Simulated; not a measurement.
The system is NbTe2.

```
CELL_PARAMETERS angstrom
3.72046 0.00000 0.00000
-1.86023 3.22202 0.00000
0.00000 0.00000 7.14827
ATOMIC_POSITIONS crystal
Te 0.33333 0.66667 0.25437
Te 0.66667 0.33333 0.74563
Nb 0.00000 0.00000 0.00000
```

Measurements of this composition are mostly on another form, of space group No. 12.

- Program: an electronic-structure code
- Task: relaxation of cell and atoms
- Functional: r2SCAN
- Potentials or basis: built-in PAW
- Cutoff: 500 eV (not typed: the program's choice for these potentials)
- k mesh: 8 × 8 × 4
- Occupations: fermi-dirac, width 0.05 eV
- Spin: no spin polarisation
- Hubbard terms: Nb d U = 8 eV

At the start: volume 28.56 Å³/atom.

Task: How do energy, volume and symmetry change on relaxing?

Result: It ends after 9 steps and the volume is 34.24 Å³/atom (+19.9 %); space group P-3m1 (No. 164, to 0.05 Å).

Step by step:
| step | energy change (eV) | largest force (eV/Å) | volume (Å³) |
| --- | --- | --- | --- |
| 1 | 0.0000 | 0.4486 | 85.69 |
| 2 | -0.2105 | 0.3229 | 95.45 |
| 3 | -0.2794 | 0.2846 | 104.37 |
| 4 | -0.2929 | 0.0343 | 103.83 |
| 5 | -0.2947 | 0.0079 | 103.68 |
| 6 | -0.2955 | 0.0166 | 103.15 |
| 7 | -0.2956 | 0.0074 | 102.60 |
| 8 | -0.2956 | 0.0004 | 102.73 |
| 9 | -0.3006 | 0.0005 | 102.73 |

Final structure:
```xyz
3
Lattice="4.1232 0.0000 0.0000 -2.0616 3.5708 0.0000 0.0000 0.0000 6.9776" Properties=species:S:1:pos:R:3 pbc="T T T"
Te    0.0000    2.3805    1.7149
Te    2.0616    1.1903    5.2626
Nb    0.0000    0.0000    0.0000
```

Caveat: the volume moved by over 15 %; the plane-wave basis is chosen anew once the cell has moved, so the energies of steps on either side of that aren't comparable; U without spin polarisation on a metal has little footing; the PAW data sets come from PBE, with cores solved anew for the run's functional, which leaves a small shift of forces and pressure; the U is typed as a test and isn't derived for this compound.

The r2SCAN+U cell relaxation behind this (3 atoms in its input) took 87 s of wall time on 2 threads of Arm Neoverse V1, with a peak memory of 0.71 GiB. Command: `dft run input.yaml --threads 2 --pin off --max-ram 5632MiB --backend cpu --events-out ev --progress --plain --runs-dir out`. The host was shared with other jobs. The program was a development build.
